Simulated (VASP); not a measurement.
Input of a VASP 6.6.1 run:

Contents of INCAR:

```
ALGO = Normal
EDIFF = 1E-6
EDIFFG = -0.01
ENCUT = 600
GGA = CA
IBRION = 2
ISIF = 3
ISMEAR = 0
KPAR = 4
LASPH = True
LCHARG = False
LREAL = False
LWAVE = False
NELM = 80
NSW = 90
PREC = Accurate
SIGMA = 0.03
```

The input KPOINTS:

```
k-points
0
Gamma
  6 6 6
```

The input POSCAR:

```
LiTaO3
1.0
    2.5770000000      1.4878316437      4.5943333333
   -2.5770000000      1.4878316437      4.5943333333
    0.0000000000     -2.9756632874      4.5943333333
Li Ta O
2 2 6
Direct
    0.2808000000      0.2808000000      0.2808000000
    0.7808000000      0.7808000000      0.7808000000
    0.0009000000      0.0009000000      0.0009000000
    0.5009000000      0.5009000000      0.5009000000
    0.1192700000      0.3637000000      0.7264300000
    0.7264300000      0.1192700000      0.3637000000
    0.3637000000      0.7264300000      0.1192700000
    0.2264300000      0.8637000000      0.6192700000
    0.8637000000      0.6192700000      0.2264300000
    0.6192700000      0.2264300000      0.8637000000
```

Potentials or basis: VASP PAW LDA potentials, release 64 (Li_sv, Ta_pv, O).

The run is started by

```sh
$ cat potpaw_LDA.64/Li_sv/POTCAR potpaw_LDA.64/Ta_pv/POTCAR potpaw_LDA.64/O/POTCAR > POTCAR
$ mpirun -np 4 vasp_std > vasp.out
```

(1) Predict the space group after relaxing (to 0.05 Å).

(2) Predict the relaxed cell.

Results:

(1) R3c (No. 161).

(2) a = 5.417 Å, b = 5.417 Å, c = 5.417 Å, α = 55.87°, β = 55.87°, γ = 55.87°.

Time and hardware: the LDA cell relaxation behind this (10 atoms in its input) needed 4.2 min (wall time) on 4 MPI ranks of Intel Xeon 6975P-C (Granite Rapids). The host was shared with other jobs, which can slow a run.
